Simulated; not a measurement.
Below is a relaxed structure of Ba2HfO4. It was relaxed at this level from a Materials Project cell.

The calculation used DFT PBE, scalar-relativistic, plane waves, PAW. Cutoff 420 eV, Γ-centred mesh, Gaussian smearing, no spin polarisation.

```cif
data_structure
_symmetry_space_group_name_H-M 'P 1'
_symmetry_Int_Tables_number 1
_cell_length_a 7.3872
_cell_length_b 7.3872
_cell_length_c 7.3872
_cell_angle_alpha 146.990
_cell_angle_beta 146.990
_cell_angle_gamma 47.378
_cell_volume 119.18
loop_
_atom_site_label
_atom_site_type_symbol
_atom_site_fract_x
_atom_site_fract_y
_atom_site_fract_z
_atom_site_occupancy
Ba1 Ba 0.35243 0.35243 0.00000 1
Ba2 Ba 0.64757 0.64757 0.00000 1
Hf1 Hf 0.00000 0.00000 0.00000 1
O1 O 0.50000 0.00000 0.50000 1
O2 O 0.00000 0.50000 0.50000 1
O3 O 0.15666 0.15666 0.00000 1
O4 O 0.84334 0.84334 0.00000 1
```

Formation energies are uncorrected and refer to the elements' standard structures at the same level (O₂ as a molecule).

Question: What space group does it have?

Answer: I4/mmm (No. 139), the K2NiF4 type. Conventional cell: a = 4.197 Å, c = 13.530 Å. Around Ba lie 1 O at 2.65 Å, 8 O at 2.90–2.97 Å and 4 Hf at 3.58 Å; around Hf lie 6 O at 2.10–2.12 Å and 8 Ba at 3.58 Å; O on a site of symmetry mmm has 2 Hf at 2.10 Å and 4 Ba at 2.90 Å; O on a site of symmetry 4mm is surrounded by 1 Hf at 2.12 Å, 1 Ba at 2.65 Å, 4 Ba at 2.97 Å and 4 O at 2.98 Å.

Question: How far does it lie from the elements in energy?

Answer: −3.119 eV/atom. Whether it is stable depends on the other phases of the system, which aren't compared here.

Question: Is it a metal?

Answer: No, the gap on the 8×8×8 mesh is 3.49 eV.

The last run used an 8×8×8 mesh for its 7-atom cell and Gaussian smearing of 0.02 eV. These runs have no spin–orbit coupling, which can matter for Hf. Kohn–Sham gaps at this level usually fall short of measured ones. A later test with randomly moved atoms came back to the same energy, though modes that don't fit the test's cell weren't probed.

Wall-clock times with 7 atoms in the input, where recorded: PBE single point, 6.2 s; PBE cell relaxation (2 runs), 26 to 35 s each. They ran on one thread of Intel Xeon Platinum 8488C (Sapphire Rapids). Launch command: `dft run input.yaml --threads 1 --pin off --max-ram 2560MiB --backend cpu --events-out ev --progress --plain --runs-dir out`. The times give a sense of scale, and aren't a controlled comparison. The hosts were shared, so the times are rough. The program was a development build.
